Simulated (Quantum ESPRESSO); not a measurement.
# BiO (R3m) in Quantum ESPRESSO: single point with PBE

Aim: the single point of BiO with PBE.

All numbers are computed with Quantum ESPRESSO 7.5; they aren't measurements. Logs are shortened: lines on timing, memory, paths and dates and some standing lists are left out, and cuts for length are marked.

**1. The crystal as given**

Symmetry: R3m, No. 160, trigonal system. Conventional cell: a = 4.000 Å, b = 4.000 Å, c = 9.367 Å, α = 90.00°, β = 90.00°, γ = 120.00°. Around Bi (site symmetry 3m) lie 4 O at 2.41 to 2.44 Å. Around O (site symmetry 3m) lie 4 Bi at 2.41 to 2.44 Å.

The cell comes from a database or a generator and needn't be the stable form of this composition.

**2. Single point, PBE**

run.py

```python
import numpy as np
from ase.calculators.espresso import Espresso, EspressoProfile
from ase.io import read

atoms = read('POSCAR')

input_data = {
    'control': {'calculation': 'scf', 'prefix': 'pwscf', 'outdir': './tmp', 'tprnfor': True, 'tstress': True, 'disk_io': 'nowf'},
    'system': {'ecutwfc': 55.0, 'ecutrho': 440.0, 'nbnd': 17, 'occupations': 'smearing', 'smearing': 'fd', 'degauss': 0.00367493},
    'electrons': {'conv_thr': 4e-10, 'electron_maxstep': 120, 'mixing_beta': 0.5},
}
pseudopotentials = {'Bi': 'Bi_pbe_v1.uspp.F.UPF', 'O': 'O.pbe-n-kjpaw_psl.0.1.UPF'}
profile = EspressoProfile(command='pw.x', pseudo_dir='pseudo')
dft = Espresso(profile=profile, input_data=input_data, pseudopotentials=pseudopotentials, kpts=(8, 8, 8), koffset=(0, 0, 0))
atoms.calc = dft

print(f'energy {atoms.get_potential_energy():.8f} eV')
print('forces (eV/A)')
print(np.round(atoms.get_forces(), 6))
print('stress (eV/A^3, Voigt)')
print(np.round(atoms.get_stress(), 8))
print(f'Fermi level {dft.get_fermi_level():.4f} eV')
```

POSCAR

```
BiO
1.0
    1.9998985427      1.1546419620      3.1223286876
   -1.9998985427      1.1546419620      3.1223286876
    0.0000000000     -2.3092839240      3.1223286876
Bi O
1 1
Direct
    0.0072720000      0.0072720000      0.0072720000
    0.2677280000      0.2677280000      0.2677280000
```

Potentials or basis: SSSP 1.3 efficiency PBE.

On the command line:

```
$ OMP_NUM_THREADS=1 python run.py
```

Standard output:

```text
energy -3086.74454714 eV
forces (eV/A)
[[-0.       -0.        0.014592]
 [ 0.        0.       -0.014592]]
stress (eV/A^3, Voigt)
[-0.00131572 -0.00131572 -0.00122941  0.         -0.          0.        ]
Fermi level 10.0695 eV
```

espresso.pwi:

```text
&CONTROL
   calculation      = 'scf'
   tstress          = .true.
   tprnfor          = .true.
   outdir           = './tmp'
   prefix           = 'pwscf'
   disk_io          = 'nowf'
   pseudo_dir       = 'pseudo'
/
&SYSTEM
   nbnd             = 17
   ecutwfc          = 55.0
   ecutrho          = 440.0
   occupations      = 'smearing'
   degauss          = 0.00367493
   smearing         = 'fd'
   ntyp             = 2
   nat              = 2
   ibrav            = 0
/
&ELECTRONS
   electron_maxstep = 120
   conv_thr         = 4e-10
   mixing_beta      = 0.5
/
&IONS
/
&CELL
/
&FCP
/
&RISM
/
ATOMIC_SPECIES
Bi 208.9804 Bi_pbe_v1.uspp.F.UPF
O 15.999 O.pbe-n-kjpaw_psl.0.1.UPF

K_POINTS automatic
8 8 8  0 0 0

CELL_PARAMETERS angstrom
1.99989854270000 1.15464196200000 3.12232868760000
-1.99989854270000 1.15464196200000 3.12232868760000
0.00000000000000 -2.30928392400000 3.12232868760000

ATOMIC_POSITIONS angstrom
Bi -0.0000000000 0.0000000000 0.0681167226  
O 0.0000000000 -0.0000000000 2.5078044446
```

espresso.pwo:

```text
This program is part of the open-source Quantum ESPRESSO suite
     for quantum simulation of materials; please cite
         "P. Giannozzi et al., J. Phys.:Condens. Matter 21 395502 (2009);
         "P. Giannozzi et al., J. Phys.:Condens. Matter 29 465901 (2017);
         "P. Giannozzi et al., J. Chem. Phys. 152 154105 (2020);
     in publications or presentations arising from this work. More details at

Warning: card &CELL ignored
Warning: card &FCP ignored
Warning: card &RISM ignored

     file O.pbe-n-kjpaw_psl.0.1.UPF: wavefunction(s)  2P renormalized
     Message from routine setup:
     using ibrav=0 with symmetry is DISCOURAGED, use correct ibrav instead

     G-vector sticks info
     --------------------
     sticks:   dense  smooth     PW     G-vecs:    dense   smooth      PW
     Sum        1673     833    257                45513    16077    2793

     Using Slab Decomposition

     bravais-lattice index     =            0
     lattice parameter (alat)  =       7.3388  a.u.
     unit-cell volume          =     291.9320 (a.u.)^3
     number of atoms/cell      =            2
     number of atomic types    =            2
     number of electrons       =        21.00
     number of Kohn-Sham states=           17
     kinetic-energy cutoff     =      55.0000  Ry
     charge density cutoff     =     440.0000  Ry
     scf convergence threshold =      4.0E-10
     mixing beta               =       0.5000
     number of iterations used =            8  plain     mixing
     Exchange-correlation= SLA  PW   PBX  PBC
                           (   1   4   3   4   0   0   0)

     celldm(1)=   7.338789  celldm(2)=   0.000000  celldm(3)=   0.000000
     celldm(4)=   0.000000  celldm(5)=   0.000000  celldm(6)=   0.000000

     crystal axes: (cart. coord. in units of alat)
               a(1) = (   0.514971   0.297318   0.803994 )
               a(2) = (  -0.514971   0.297318   0.803994 )
               a(3) = (   0.000000  -0.594637   0.803994 )

     reciprocal axes: (cart. coord. in units 2 pi/alat)
               b(1) = (  0.970929  0.560566  0.414597 )
               b(2) = ( -0.970929  0.560566  0.414597 )
               b(3) = (  0.000000 -1.121133  0.414597 )

     PseudoPot. # 1 for Bi read from file:
     Bi_pbe_v1.uspp.F.UPF
     Pseudo is Ultrasoft + core correction, Zval = 15.0
     Generated by new atomic code, or converted to UPF format
     Using radial grid of  899 points,  6 beta functions with:
                l(1) =   0
                l(2) =   0
                l(3) =   1
                l(4) =   1
                l(5) =   2
[... 97 lines left out ...]

     Smooth grid:    16077 G-vectors     FFT dimensions: (  36,  36,  36)

     Check: negative core charge=   -0.000002

     Initial potential from superposition of free atoms

     starting charge      20.0000, renormalised to      21.0000

     negative rho (up, down):  4.304E-02 0.000E+00
     Starting wfcs are   13 randomized atomic wfcs +    4 random wfcs

     Self-consistent Calculation

     iteration #  1     ecut=    55.00 Ry     beta= 0.50
     Davidson diagonalization with overlap
     ethr =  1.00E-02,  avg # of iterations =  6.0

     negative rho (up, down):  3.965E-02 0.000E+00
[... 85 lines left out ...]
     iteration # 11     ecut=    55.00 Ry     beta= 0.50
     Davidson diagonalization with overlap
     ethr =  1.94E-12,  avg # of iterations =  2.0

     negative rho (up, down):  4.050E-02 0.000E+00

     End of self-consistent calculation

          k = 0.0000 0.0000 0.0000 (  2029 PWs)   bands (ev):

   -13.8384 -13.8384 -13.8197 -13.8015 -13.8015  -9.6067  -0.3140   5.6875
     5.6875   5.9449  12.1491  12.1491  12.4483  15.3923  20.0257  20.0257
    20.4355
[... 243 lines left out ...]
   -13.9230 -13.8187 -13.7997 -13.7914 -13.7672  -8.7196  -1.4751   3.8392
     4.6776   7.5472   9.5857  11.4190  12.9651  16.0421  20.1202  20.6233
    22.8033

          k = 0.6068-0.0701-0.2073 (  2022 PWs)   bands (ev):

   -13.9092 -13.8230 -13.8056 -13.7943 -13.7689  -8.8046  -1.4621   3.9502
     5.0784   7.0209  10.2078  11.3992  12.8288  16.8349  19.3216  20.3075
    22.2888

          k = 0.4855 0.2803-0.2591 (  2007 PWs)   bands (ev):
[... 127 lines left out ...]
   -13.9043 -13.8299 -13.8299 -13.7707 -13.7707  -8.8775  -1.0505   4.8987
     5.1605   5.1605  10.4562  12.3366  12.3366  16.3860  19.7336  19.7336
    20.5777

     the Fermi energy is    10.0695 ev

!    total energy              =    -226.87155952 Ry
     estimated scf accuracy    <          1.7E-10 Ry
     smearing contrib. (-TS)   =      -0.00081358 Ry
     internal energy E=F+TS    =    -226.87074594 Ry

     The total energy is F=E-TS. E is the sum of the following terms:
     one-electron contribution =     -62.75999197 Ry
     hartree contribution      =      44.79299678 Ry
     xc contribution           =     -71.96145950 Ry
     ewald contribution        =    -127.40135491 Ry
     one-center paw contrib.   =      -9.54093634 Ry

     convergence has been achieved in  11 iterations

     negative rho (up, down):  4.050E-02 0.000E+00

     Forces acting on atoms (cartesian axes, Ry/au):

     atom    1 type  1   force =    -0.00000000   -0.00000000    0.00056752
     atom    2 type  2   force =     0.00000000    0.00000000   -0.00056752

     Total force =     0.000803     Total SCF correction =     0.000001

     Computing stress (Cartesian axis) and pressure

     negative rho (up, down):  4.050E-02 0.000E+00
          total   stress  (Ry/bohr**3)                   (kbar)     P=        2.06
   0.00001433  -0.00000000   0.00000000            2.11       -0.00        0.00
   0.00000000   0.00001433  -0.00000000            0.00        2.11       -0.00
   0.00000000   0.00000000   0.00001339            0.00        0.00        1.97

=------------------------------------------------------------------------------=
   JOB DONE.
=------------------------------------------------------------------------------=
```

Run time: 44 s. Hardware: 1 thread of Arm Neoverse V2, shared host; peak memory 0.23 GiB.

What came out:

```
Free energy            : -3086.7448 eV
Pressure               : 0.2 GPa
Largest force          : 0.015 eV/Å
Band gap on the k mesh : none (metal or under the smearing width)
```

Forces on the atoms (eV/Å):
```
Bi   0.000  0.000  0.015
O    0.000  0.000 -0.015
```

Caveat: spin-orbit coupling is left out, which moves the levels of the heavy elements; an odd number of electrons without spin polarisation forces a metal; a magnetic or distorted state may lie lower.

**3. The reference run**

An earlier run on the cell as given: functional PBE; potentials or basis SSSP 1.3 efficiency PBE; cutoff 748 eV; density cutoff 5987 eV; k mesh 8 × 8 × 8; occupations fermi-dirac, width 0.05 eV; no spin polarisation.

* Pressure: 0.2 GPa
* Largest force: 0.015 eV/Å
* Band gap on the k mesh: none (metal or under the smearing width)
